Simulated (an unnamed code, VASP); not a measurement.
## BaO: VASP beside the unnamed code

INCAR

```
PREC = Accurate
ENCUT = 520
EDIFF = 1E-7
ISMEAR = -1
SIGMA = 0.05
LREAL = False
LASPH = True
NELM = 60
ALGO = Normal
ISIF = 2
LWAVE = False
LCHARG = True
GGA = PE
LELF = True
LVHAR = True
NBANDS = 24
```

KPOINTS

```
Automatic mesh
0
Gamma
  8 8 4
```

Contents of POSCAR:

```
BaO
1.0
    3.8186334614      0.0000000000      0.0000000000
   -1.9093167307      3.3070335853      0.0000000000
    0.0000000000      0.0000000000      6.6541991900
Ba O
2 2
Direct
    0.6620100000      0.3145250000      0.7461510000
    0.3210840000      0.6477800000      0.2462800000
    0.0103590000      0.0100340000     -0.0037650000
    0.0004640000      0.0111630000      0.4961640000
```

File input.yaml:

```yaml
crystal:
  lattice:
    - [3.8186334614, 0.0, 0.0]
    - [-1.9093167307, 3.3070335853, 0.0]
    - [0.0, 0.0, 6.65419919]
  atoms:
    - { symbol: Ba, position: [0.66201, 0.314525, 0.746151] }
    - { symbol: Ba, position: [0.321084, 0.64778, 0.24628] }
    - { symbol: O, position: [0.010359, 0.010034, -0.003765] }
    - { symbol: O, position: [0.000464, 0.011163, 0.496164] }
hamiltonian:
  xc: pbe
  pseudopotentials: { kind: paw }
kpoints:
  mp_grid: { grid: [8, 8, 4] }
scf:
  occupations: { method: fermi_dirac, width: 0.05 }
output:
  forces: true
  stress: true
  eigenvalues: true
```

Change from the starting cell: atoms moved at random, drawn with an rms of 0.05 Å.

Alike in both runs: task single point; functional PBE; k mesh 8 × 8 × 4; occupations fermi-dirac, width 0.05 eV; no spin polarisation.

```csv
,VASP,unnamed code
version,VASP 6.6.1,unnamed code
potentials or method,"VASP PAW PBE potentials, release 64 (Ba_sv, O)",unnamed-code PAW
plane-wave cutoff (eV),520,420
valence electrons in the cell,32,32
```

The unnamed code gave:

* gap on the k mesh at the Fermi level (eV): 2.52
* least direct gap on the mesh (eV): 2.57
* pressure (GPa): -0.1
* largest component of the traceless stress (GPa): 0.06
* rms of the force components (eV/Å): 0.103

Which values does VASP return?

gap on the k mesh at the Fermi level (eV): 2.38; least direct gap on the mesh (eV): 2.46; pressure (GPa): 1.6; largest component of the traceless stress (GPa): 0.08; rms of the force components (eV/Å): 0.136.

Atom by atom the forces differ by 0.034 eV/Å (rms over components).

Caveats: spin-orbit coupling is left out, which moves the levels of the heavy elements. A k mesh can miss the band edges.

Time and hardware:

- unnamed code: 9.9 s of wall time on 2 threads of an Intel Xeon at 2.7 GHz, started by `dft run input.yaml --threads 2 --pin off --max-ram 5120MiB --backend cpu --events-out ev --progress --plain --runs-dir out`.

Each run was timed once on a shared host, so it is rough. A run may also have computed things that aren't shown. The unnamed code was a development build. These times show the scale of the cost.
